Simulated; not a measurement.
InGaN2: moving Ga off its site

InGaN2, P3m1, a = 3.354 Å, c = 5.500 Å. The structure is a Materials Project entry; whether it is the stable form wasn't checked. The program: PBEsol, PAW, 420 eV, Γ-centred 12×12×6 mesh on 4 atoms, Gaussian smearing 0.03 eV; no spin polarisation.

```yaml
crystal:
  lattice:
    - [3.35356, 0.00000, 0.00000]
    - [-1.67678, 2.90426, 0.00000]
    - [0.00000, 0.00000, 5.49971]
  atoms:
    - { symbol: In, position: [0.00000, 0.00000, 0.99711] }
    - { symbol: Ga, position: [0.66667, 0.33333, 0.49592] }
    - { symbol: N, position: [0.66667, 0.33333, 0.14601] }
    - { symbol: N, position: [0.00000, 0.00000, 0.60256] }
```

Atom 2 (Ga) moves by x along the unit vector (0.707, -0.707, 0.000), with its periodic images; all else is held. y is the free energy of the cell over the start, F the force along the path summed over the moved atoms.

```
 x (Å) y (meV) F (eV/Å)
-0.300        ?         ?
-0.150     89.9      1.15
 0.000      0.0      0.00
 0.075     26.5     -0.73
 0.225    277.2     -2.77
 0.300    537.4     -4.23
```

Question: Fit y = c2 x² + c3 x³ + c4 x⁴ to the energies of the other rows, give the force constant, and predict energy and force of the missing row.

Answer: Least squares on the rows shown. y = 4389.2 x² + 3505.5 x³ + 5891.2 x⁴. The force constant is 2 c2 = 8.78 eV/Å² (for all images moving together, not for a lone atom). The force −dy/dx at the missing row is 2.32 eV/Å (computed 2.08). At x = -0.300 the fit asked for gives 348.1 meV. The run gave 333.4 meV, so the fit is 14.7 meV too high, 2.7 % of the span of the series, against an rms of 0.07 meV on the fitted rows. The row lies outside the fitted range. With a term in x⁵ added, a fit to the same known rows (none to spare) predicts 333.0 meV, so most of the miss is curvature that the known rows already hold.

Cost: 6 runs of about 2.7 core-minutes in all, on Intel Xeon 6975P-C (Granite Rapids) (shared hosts).